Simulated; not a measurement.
SnS2 (Berndtite-2T):

```
Sn S
1.0
     3.63900    0.00000    0.00000
    -1.81950    3.15147    0.00000
     0.00000    0.00000    5.86800
Sn S
1 2
Cartesian
  0.0000 0.0000 0.0000
  1.8195 1.0505 4.4010
  0.0000 2.1010 1.4670
```

```yaml
Program: an electronic-structure code
Task: relaxation of cell and atoms
Functional: revPBE
Dispersion: D4
Potentials_or_basis: built-in PAW
Cutoff: "420 eV (not typed: the program's choice for these potentials)"
k_mesh: 8 × 8 × 5
Occupations: fermi-dirac, width 0.05 eV
Spin: no spin polarisation
```

At the start: volume 22.43 Å³/atom.

Q: Where does the relaxation end?

A: It ends after 6 steps and the volume is 21.71 Å³/atom (-3.2 %); space group P-3m1 (No. 164, to 0.05 Å).

The path:
```
step  energy change (eV)  largest force (eV/Å)  volume (Å³)
   1              0.0000                0.2795        67.30
   2             -0.0143                0.0110        66.38
   3             -0.0187                0.0422        65.25
   4             -0.0192                0.0168        65.06
   5             -0.0192                0.0005        65.12
   6             -0.0186                0.0007        65.12
```

Final structure:
```
CELL_PARAMETERS angstrom
3.65567 0.00000 0.00000
-1.82783 3.16590 0.00000
0.00000 0.00000 5.62698
ATOMIC_POSITIONS crystal
Sn 0.00000 0.00000 0.00000
S 0.66667 0.33333 0.73741
S 0.33333 0.66667 0.26259
```

Caveat: the plane-wave basis is chosen anew once the cell has moved, so the energies of steps on either side of that aren't comparable; the PAW data sets come from PBE, with cores solved anew for the run's functional, which leaves a small shift of forces and pressure.

Time and hardware: the revPBE+D4 cell relaxation behind this (3 atoms in its input) took 27 s on 2 threads of Intel Xeon at 2.5 GHz (Skylake/Cascade Lake), with a peak memory of 0.4 GiB. Launch command: `dft run input.yaml --threads 2 --pin off --max-ram 5632MiB --backend cpu --events-out ev --progress --plain --runs-dir out`. The host was shared, so the time is rough. The program was a development build.
